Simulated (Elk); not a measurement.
**SnP: spectra and momentum densities in Elk**

Aim: an all-electron ground state, then a pass on a fine mesh and the responses that follow from it, each started from the saved state. Runs: reference run (Elk).

Computed with Elk 11.2.3 (patched build) (DFT PBEsol, all-electron APW+lo, scalar-relativistic unless said, unless a step's input says otherwise).

4 further runs of the same task are left out: 1 that didn't finish, 3 set aside as unsound or not needed.

**1. Starting point**

Symmetry: I4mm, No. 107, tetragonal system. Conventional cell: a = 3.831 Å, b = 3.831 Å, c = 5.963 Å, α = 90.00°, β = 90.00°, γ = 90.00°. Sn (site symmetry 4mm) has 5 P at 2.55 to 2.74 Å as nearest neighbours. P (site symmetry 4mm) is surrounded by 5 Sn at 2.55 to 2.74 Å.

As a file:

```
CELL_PARAMETERS angstrom
-1.91550 1.91550 2.98150
1.91550 -1.91550 2.98150
1.91550 1.91550 -2.98150
ATOMIC_POSITIONS crystal
Sn 0.00000 0.00000 0.00000
P 0.42800 0.42800 0.00000
```

Cartesian axes are those of the input's lattice vectors. The structure goes back to a database entry.

**2. Reference run, ground state, Elk**

Input file elk.in:

```
tasks
  0

xctype
  22

rgkmax
  7.5

gmaxvr
  14.0

lmaxapw
  9

lmaxo
  7

lmaxi
  2

nrmtscf
  1.5

lradstp
  4

nempty
  5

epspot
  1e-06

epsengy
  0.0001

maxscl
  150

swidth
  0.001

sppath
  './'

avec
  -3.61977039172 3.61977039172 5.63421844057
  3.61977039172 -3.61977039172 5.63421844057
  3.61977039172 3.61977039172 -5.63421844057

atoms
  2
  'Sn.in'
  1
  0.000000000000 0.000000000000 0.000000000000   0.000 0.000 0.000
  'P.in'
  1
  0.428000000000 0.428000000000 0.000000000000   0.000 0.000 0.000

ngridk
  8 8 8
```

The species files are Elk's own, with muffin-tin radii of P 2.03, Sn 2.4 bohr and local orbitals added for P d.

On the command line:

```
$ OMP_NUM_THREADS=1 elk
```

The terminal shows:

```text
┌─────────────────────────────────┐
│ Elk code version 11.2.3 started │
└─────────────────────────────────┘

Info(readinput): the functional depends on the density's gradient
 twice the muffin-tin radial points are taken where nrmtscf is not given

┌──────────────────┐
│ Current task : 0 │
└──────────────────┘

Warning(gndstate): core states of species 1 leak from the muffin-tin :   0.2196482947E-03

Warning(gndstate): core states of species 2 leak from the muffin-tin :   0.8437200097E-03

┌──────────────────┐
│ Elk code stopped │
└──────────────────┘
```

INFO.OUT:

```text
┌─────────────────────────┐
│ Elk code version 11.2.3 │
└─────────────────────────┘

All units are atomic (Hartree, Bohr, etc.)

┌─────────────────────────────────────────────────┐
│ Ground-state run starting from atomic densities │
└─────────────────────────────────────────────────┘

Lattice vectors :
  -3.619770392       3.619770392       5.634218441
   3.619770392      -3.619770392       5.634218441
   3.619770392       3.619770392      -5.634218441

Reciprocal lattice vectors :
  0.2591700484E-16  0.8678983233      0.5575915607
  0.8678983233      0.2591700484E-16  0.5575915607
  0.8678983233      0.8678983233      0.1690145428E-16

Unit cell volume      :    295.2947452
Brillouin zone volume :   0.8400088977

Muffin-tin inner radius fraction :   0.1000000000E-01

Nuclei treated as point charges

Species : 1 (Sn)
 parameters loaded from : Sn.in
 name : tin
 nuclear charge    :   -50.00000000
 electronic charge :    50.00000000
 atomic mass :    216395.0922
 muffin-tin radius :    2.400000000
 number of radial points in muffin-tin :    897
 inner part over the whole radius :   0.9334034672E-02
 number on inner part of muffin-tin    :    641
 approximate nuclear radius :   0.8828114845E-04
 number of mesh points to nuclear radius :    338
 atomic positions (lattice), magnetic fields (Cartesian) :
  1 :   0.00000000  0.00000000  0.00000000    0.00000000  0.00000000  0.00000000

Species : 2 (P)
 parameters loaded from : P.in
 name : phosphorus
 nuclear charge    :   -15.00000000
 electronic charge :    15.00000000
 atomic mass :    56461.71230
 muffin-tin radius :    2.030000000
 number of radial points in muffin-tin :    597
 inner part over the whole radius :   0.9019596104E-02
 number on inner part of muffin-tin    :    417
 approximate nuclear radius :   0.6081821256E-04
 number of mesh points to nuclear radius :    199
 atomic positions (lattice), magnetic fields (Cartesian) :
  1 :   0.42800000  0.42800000  0.00000000    0.00000000  0.00000000  0.00000000

Total number of atoms per unit cell :    2
Total muffin-tin volume :    92.94685447
 ratio of muffin-tin to unit cell volume :   0.3147595952

Spin treatment :
 spin-unpolarised

Number of Bravais lattice symmetries :   16
Number of crystal symmetries         :    8
Crystal has no inversion symmetry
Complex Hermitian eigensolver will be used

k-point grid :      8     8     8
k-point offset :    0.000000000       0.000000000       0.000000000
k-point set is reduced with full crystal symmetry group
Total number of k-points :      100

Muffin-tin radius times maximum |G+k| :    7.500000000
 using average radius
Maximum |G+k| for APW functions       :    3.386004515
Maximum (1/2)|G+k|²                   :    5.732513287
Maximum |G| for potential and density :    14.00000000
Constant for pseudocharge density :    8
 order of it for each species :   15  15
 order of it for pair densities of each species (exact exchange by exxq0 0: 16) :   13   9
Radial integration step length :    4

G-vector grid sizes :     35    35    35
Number of G-vectors :    13637

Maximum angular momentum used for
 APW functions            :    9
 outer part of muffin-tin :    7
 inner part of muffin-tin :    2

Total nuclear charge    :   -65.00000000
Total core charge       :    40.00000000
Total valence charge    :    25.00000000
Total excess charge     :    0.000000000
Total electronic charge :    65.00000000

Effective Wigner radius, rₛ :    1.027427654

Number of empty states         :     10
Total number of valence states :     23
Total number of core states    :     40

Third-order local-orbitals added for an l without core states : T
Total number of local-orbitals :     32

Exchange-correlation functional :     22     0     0
 PBEsol, Phys. Rev. Lett. 100, 136406 (2008)
 gradient requirement :    1
 generalised gradient approximation (GGA)

Smearing type :    3
 Fermi-Dirac
Smearing width :   0.1000000000E-02
Effective electronic temperature (K) :    315.7750248

Mixing type :    3
 Broyden mixing, J. Phys. A: Math. Gen. 17, L317 (1984)

Kohn-Sham potential initialised from atomic data

┌──────────────────────────────┐
│ Self-consistent loop started │
└──────────────────────────────┘

┌─────────────────┐
│ Loop number : 1 │
└─────────────────┘

Energies :
 Fermi                       :     0.17227652138737
 sum of occupied eigenvalues :     -3920.5739675210
 electron kinetic            :      6842.7357186486
 core electron kinetic       :      6597.9874373254
 Coulomb                     :     -13175.915073892
 Coulomb potential           :     -10518.468936654
 nuclear-nuclear             :     -665.08764334770
 electron-nuclear            :     -14515.118508816
 Hartree                     :      2004.2910782715
 Madelung                    :     -7916.6806055646
 xc potential                :     -244.84074951518
 exchange                    :     -181.43115344816
 correlation                 :     -3.7385930854580
 electron entropic           :    -0.91889278853801E-04
 total energy                :     -6518.3491936660

Density of states at Fermi energy :    27.73325428
 (states/Hartree/unit cell)

Estimated indirect band gap :   0.2330101570E-02
 from k-point 37 to k-point 34
Estimated direct band gap   :   0.6415100591E-01
 at k-point 12

Charges :
 core                        :    40.00000000
 valence                     :    25.00000000
 interstitial                :    4.545628240
 muffin-tins (core leakage)
  species : 1 (Sn)
   atom 1                    :    47.50353905     (  0.2275616787E-03)
  species : 2 (P)
   atom 1                    :    12.95083272     (  0.8547649765E-03)
 total in muffin-tins        :    60.45437176
 total calculated charge     :    64.99867927
 total charge                :    65.00000000
 error                       :   0.1320730356E-02

[... loops left out ...]

┌──────────────────┐
│ Loop number : 14 │
└──────────────────┘

Energies :
 Fermi                       :     0.27037799757190
 sum of occupied eigenvalues :     -3915.9301705187
 electron kinetic            :      6844.3045473111
 core electron kinetic       :      6598.0767854233
 Coulomb                     :     -13176.969725946
 Coulomb potential           :     -10516.943131686
 nuclear-nuclear             :     -665.08764334770
 electron-nuclear            :     -14518.712137710
 Hartree                     :      2006.8300551118
 Madelung                    :     -7918.4981601032
 xc potential                :     -243.29158614338
 exchange                    :     -181.46872964929
 correlation                 :     -3.7412697815839
 electron entropic           :    -0.76603448908680E-04
 total energy                :     -6517.8752546697

Density of states at Fermi energy :    23.58142206
 (states/Hartree/unit cell)

Estimated indirect band gap :   0.1615884303E-02
 from k-point 41 to k-point 34
Estimated direct band gap   :   0.5540645485E-01
 at k-point 5

Charges :
 core                        :    40.00000000
 valence                     :    25.00000000
 interstitial                :    4.570594481
 muffin-tins (core leakage)
  species : 1 (Sn)
   atom 1                    :    47.63815634     (  0.2196482947E-03)
  species : 2 (P)
   atom 1                    :    12.79124918     (  0.8437200097E-03)
 total in muffin-tins        :    60.42940552
 total calculated charge     :    64.99871302
 total charge                :    65.00000000
 error                       :   0.1286975516E-02

┌──────────────────────────────┐
│ Self-consistent loop stopped │
└──────────────────────────────┘

Warning : core states of species 1 leak from the muffin-tin :   0.2196482947E-03

Warning : core states of species 2 leak from the muffin-tin :   0.8437200097E-03

Wrote STATE.OUT
```

Run time: 44 s. Hardware: 1 thread of Arm Neoverse V1, shared host; peak memory 0.07 GiB.

No gap on this mesh.

**3. Reference run, fine mesh, Elk**

elk.in, as its differences from that of step 2:

```diff
@@ -1,3 +1,4 @@
 tasks
-  0
+  1
+  120
 
@@ -28,3 +29,3 @@
 nempty
-  5
+  16
 
@@ -37,3 +38,3 @@
 maxscl
-  150
+  1
 
@@ -41,2 +42,8 @@
   0.001
+
+lorbcnd
+  .true.
+
+nxlo
+  3
 
@@ -60,2 +67,2 @@
 ngridk
-  8 8 8
+  16 16 16
```

On the command line:

```
$ OMP_NUM_THREADS=1 elk
```

The terminal shows:

```text
┌─────────────────────────────────┐
│ Elk code version 11.2.3 started │
└─────────────────────────────────┘

Info(readinput): the functional depends on the density's gradient
 twice the muffin-tin radial points are taken where nrmtscf is not given

┌──────────────────┐
│ Current task : 1 │
└──────────────────┘

Warning(gndstate): core states of species 1 leak from the muffin-tin :   0.2196482926E-03

Warning(gndstate): core states of species 2 leak from the muffin-tin :   0.8437199871E-03

┌────────────────────┐
│ Current task : 120 │
└────────────────────┘

Info(writepmat):
 momentum matrix elements written to file PMAT.OUT

┌──────────────────┐
│ Elk code stopped │
└──────────────────┘
```

INFO.OUT:

```text
┌─────────────────────────┐
│ Elk code version 11.2.3 │
└─────────────────────────┘

All units are atomic (Hartree, Bohr, etc.)

┌──────────────────────────────────────────┐
│ Ground-state run resuming from STATE.OUT │
└──────────────────────────────────────────┘

Lattice vectors :
  -3.619770392       3.619770392       5.634218441
   3.619770392      -3.619770392       5.634218441
   3.619770392       3.619770392      -5.634218441

Reciprocal lattice vectors :
  0.2591700484E-16  0.8678983233      0.5575915607
  0.8678983233      0.2591700484E-16  0.5575915607
  0.8678983233      0.8678983233      0.1690145428E-16

Unit cell volume      :    295.2947452
Brillouin zone volume :   0.8400088977

Muffin-tin inner radius fraction :   0.1000000000E-01

Nuclei treated as point charges

Species : 1 (Sn)
 parameters loaded from : Sn.in
 name : tin
 nuclear charge    :   -50.00000000
 electronic charge :    50.00000000
 atomic mass :    216395.0922
 muffin-tin radius :    2.400000000
 number of radial points in muffin-tin :    897
 inner part over the whole radius :   0.9334034672E-02
 number on inner part of muffin-tin    :    641
 approximate nuclear radius :   0.8828114845E-04
 number of mesh points to nuclear radius :    338
 atomic positions (lattice), magnetic fields (Cartesian) :
  1 :   0.00000000  0.00000000  0.00000000    0.00000000  0.00000000  0.00000000

Species : 2 (P)
 parameters loaded from : P.in
 name : phosphorus
 nuclear charge    :   -15.00000000
 electronic charge :    15.00000000
 atomic mass :    56461.71230
 muffin-tin radius :    2.030000000
 number of radial points in muffin-tin :    597
 inner part over the whole radius :   0.9019596104E-02
 number on inner part of muffin-tin    :    417
 approximate nuclear radius :   0.6081821256E-04
 number of mesh points to nuclear radius :    199
 atomic positions (lattice), magnetic fields (Cartesian) :
  1 :   0.42800000  0.42800000  0.00000000    0.00000000  0.00000000  0.00000000

Total number of atoms per unit cell :    2
Total muffin-tin volume :    92.94685447
 ratio of muffin-tin to unit cell volume :   0.3147595952

Spin treatment :
 spin-unpolarised

Number of Bravais lattice symmetries :   16
Number of crystal symmetries         :    8
Crystal has no inversion symmetry
Complex Hermitian eigensolver will be used

k-point grid :     16    16    16
k-point offset :    0.000000000       0.000000000       0.000000000
k-point set is reduced with full crystal symmetry group
Total number of k-points :      648

Muffin-tin radius times maximum |G+k| :    7.500000000
 using average radius
Maximum |G+k| for APW functions       :    3.386004515
Maximum (1/2)|G+k|²                   :    5.732513287
Maximum |G| for potential and density :    14.00000000
Constant for pseudocharge density :    8
 order of it for each species :   15  15
 order of it for pair densities of each species (exact exchange by exxq0 0: 16) :   13   9
Radial integration step length :    4

G-vector grid sizes :     35    35    35
Number of G-vectors :    13637

Maximum angular momentum used for
 APW functions            :    9
 outer part of muffin-tin :    7
 inner part of muffin-tin :    2

Total nuclear charge    :   -65.00000000
Total core charge       :    40.00000000
Total valence charge    :    25.00000000
Total excess charge     :    0.000000000
Total electronic charge :    65.00000000

Effective Wigner radius, rₛ :    1.027427654

Number of empty states         :     32
Total number of valence states :     45
Total number of core states    :     40

Conduction state local-orbitals added automatically
Third-order local-orbitals added for an l without core states : F
Total number of local-orbitals :    209

Exchange-correlation functional :     22     0     0
 PBEsol, Phys. Rev. Lett. 100, 136406 (2008)
 gradient requirement :    1
 generalised gradient approximation (GGA)

Smearing type :    3
 Fermi-Dirac
Smearing width :   0.1000000000E-02
Effective electronic temperature (K) :    315.7750248

Mixing type :    3
 Broyden mixing, J. Phys. A: Math. Gen. 17, L317 (1984)

Potential read in from STATE.OUT

┌──────────────────────────────┐
│ Self-consistent loop started │
└──────────────────────────────┘

┌─────────────────┐
│ Loop number : 1 │
└─────────────────┘

Reached self-consistent loops maximum

Energies :
 Fermi                       :     0.26731590467655
 sum of occupied eigenvalues :     -3915.9311040013
 electron kinetic            :      6844.3496899999
 core electron kinetic       :      6598.0764165597
 Coulomb                     :     -13177.015128013
 Coulomb potential           :     -10516.932916491
 nuclear-nuclear             :     -665.08764334770
 electron-nuclear            :     -14518.809176331
 Hartree                     :      2006.8816916660
 Madelung                    :     -7918.5486697671
 xc potential                :     -243.34787750976
 exchange                    :     -181.46952435643
 correlation                 :     -3.7413725001880
 electron entropic           :    -0.50071596734941E-04
 total energy                :     -6517.8763849412

Density of states at Fermi energy :    15.43244164
 (states/Hartree/unit cell)

Estimated indirect band gap :   0.1048432935E-03
 from k-point 99 to k-point 404
Estimated direct band gap   :   0.5537749179E-01
 at k-point 9

Charges :
 core                        :    40.00000000
 valence                     :    25.00000000
 interstitial                :    4.574496182
 muffin-tins (core leakage)
  species : 1 (Sn)
   atom 1                    :    47.63869533     (  0.2196482926E-03)
  species : 2 (P)
   atom 1                    :    12.78680849     (  0.8437199871E-03)
 total in muffin-tins        :    60.42550382
 total calculated charge     :    64.99871572
 total charge                :    65.00000000
 error                       :   0.1284281791E-02

┌──────────────────────────────┐
│ Self-consistent loop stopped │
└──────────────────────────────┘

Warning : core states of species 1 leak from the muffin-tin :   0.2196482926E-03

Warning : core states of species 2 leak from the muffin-tin :   0.8437199871E-03
```

Wall time 1.8 min (1 thread of Arm Neoverse V1, shared host); peak memory 0.34 GiB.

No gap on this mesh.

**4. Reference run, optics, Elk**

elk.in, as its differences from that of step 3:

```diff
@@ -1,4 +1,3 @@
 tasks
-  1
-  120
+  121
 
@@ -38,6 +37,6 @@
 maxscl
-  1
+  150
 
 swidth
-  0.001
+  0.007
 
@@ -48,2 +47,5 @@
   3
+
+intraband
+  .true.
 
@@ -68 +70,10 @@
   16 16 16
+
+wplot
+  125 100 0
+  0.007350 0.926083
+
+optcomp
+  1 1
+  2 2
+  3 3
```

On the command line:

```
$ OMP_NUM_THREADS=1 elk
```

Standard output:

```text
┌─────────────────────────────────┐
│ Elk code version 11.2.3 started │
└─────────────────────────────────┘

Info(readinput): the functional depends on the density's gradient
 twice the muffin-tin radial points are taken where nrmtscf is not given

┌────────────────────┐
│ Current task : 121 │
└────────────────────┘

Info(dielectric):
 dielectric tensor written to EPSILON_ij.OUT
 optical conductivity written to SIGMA_ij.OUT
 plasma frequency written to PLASMA_ij.OUT
 for components
  i = 1, j = 1
  i = 2, j = 2
  i = 3, j = 3

┌──────────────────┐
│ Elk code stopped │
└──────────────────┘
```

It took 27 s on 1 thread of Arm Neoverse V1, shared host; peak memory 0.05 GiB.

Dielectric function (independent particles; smoothed further over energy, so single values depart from the program's file; independent particles, no excitons); n, R and the loss function are for light polarised along x:

```tsv
E (eV)	Re εxx	Im εxx	Re εzz	Im εzz	n	R	loss
1.0	-51.16	16.86	10.92	4.13	1.16	0.919	0.006
2.0	0.06	26.28	22.97	16.73	3.63	0.580	0.038
3.0	-10.94	17.67	5.74	25.82	2.22	0.662	0.041
4.0	-6.59	9.24	-4.76	16.81	1.54	0.600	0.072
5.0	-6.05	7.77	-5.01	10.35	1.38	0.595	0.080
6.0	-5.16	4.82	-5.71	7.63	0.97	0.610	0.097
7.0	-4.32	3.10	-4.69	3.72	0.71	0.634	0.110
8.0	-3.12	1.88	-3.26	2.56	0.51	0.639	0.142
9.0	-2.28	1.41	-2.49	1.85	0.45	0.609	0.196
10.0	-1.74	1.05	-1.97	1.31	0.38	0.597	0.254
11.0	-1.31	0.77	-1.46	0.89	0.32	0.591	0.334
12.0	-0.95	0.56	-1.02	0.64	0.28	0.582	0.463
13.0	-0.66	0.40	-0.71	0.49	0.24	0.575	0.681
14.0	-0.41	0.30	-0.46	0.37	0.22	0.542	1.181
15.0	-0.19	0.23	-0.23	0.29	0.23	0.475	2.626
16.0	-0.01	0.17	-0.07	0.21	0.29	0.341	5.792
17.0	0.14	0.14	0.09	0.15	0.41	0.189	3.678
18.0	0.27	0.12	0.24	0.11	0.53	0.101	1.379
19.0	0.37	0.09	0.36	0.08	0.61	0.061	0.653
20.0	0.48	0.07	0.48	0.07	0.69	0.034	0.300
21.0	0.59	0.07	0.60	0.08	0.77	0.017	0.193
22.0	0.68	0.12	0.68	0.14	0.83	0.011	0.246
23.0	0.75	0.14	0.73	0.15	0.87	0.007	0.243
24.0	0.76	0.24	0.75	0.24	0.88	0.009	0.377
25.0	0.72	0.23	0.71	0.24	0.86	0.011	0.408
```

**5. Reference run, nesting, Elk**

elk.in, as its differences from that of step 4:

```diff
@@ -1,3 +1,4 @@
 tasks
-  121
+  105
+  10
 
@@ -48,5 +49,2 @@
 
-intraband
-  .true.
-
 sppath
@@ -72,8 +70,3 @@
 wplot
-  125 100 0
-  0.007350 0.926083
-
-optcomp
-  1 1
-  2 2
-  3 3
+  120 100 1
+  -0.3 0.3
```

On the command line:

```
$ OMP_NUM_THREADS=1 elk
```

The terminal shows:

```text
┌─────────────────────────────────┐
│ Elk code version 11.2.3 started │
└─────────────────────────────────┘

Info(readinput): the functional depends on the density's gradient
 twice the muffin-tin radial points are taken where nrmtscf is not given

┌────────────────────┐
│ Current task : 105 │
└────────────────────┘

Info(nesting):
 Nesting function N(q) written to NEST3D.OUT for plotting

 Total integrated nesting per unit volume written to NESTING.OUT

┌───────────────────┐
│ Current task : 10 │
└───────────────────┘

Info(writedos):
 Total density of states written to TDOS.OUT

 Partial density of states written to PDOS_Sss_Aaaaa.OUT
 for all species and atoms

 Spin-quantisation axis :    0.000000000       0.000000000       1.000000000

 Eigenvalues of a random matrix symmetrised with the site
 symmetries in the Yₗₘ basis written to ELMIREP.OUT for all
 species and atoms. Degenerate eigenvalues correspond to
 irreducible representations of each site symmetry group

 Interstitial density of states written to IDOS.OUT

 Fermi energy is at zero in plots

 DOS units are states/Hartree/unit cell

┌──────────────────┐
│ Elk code stopped │
└──────────────────┘
```

Run time: 33 s. Hardware: 1 thread of Arm Neoverse V1, shared host; peak memory 0.15 GiB.

Nesting function over its mean along lines of the zone:

```tsv
line	values
Γ–X	3.03 1.43 1.37 1.10 0.90 0.91 0.77 0.83 0.82
X–P	0.82 0.83 0.83 0.81 0.78
P–N	0.78 1.08 0.89 0.94 1.03
N–Γ	1.03 0.95 0.99 1.03 1.02 0.71 0.77 1.52 3.03
Γ–M	3.03 2.55 2.12 1.90 1.71 1.47 1.34 1.30 1.28
```

(Continued in part 2 of 2.)
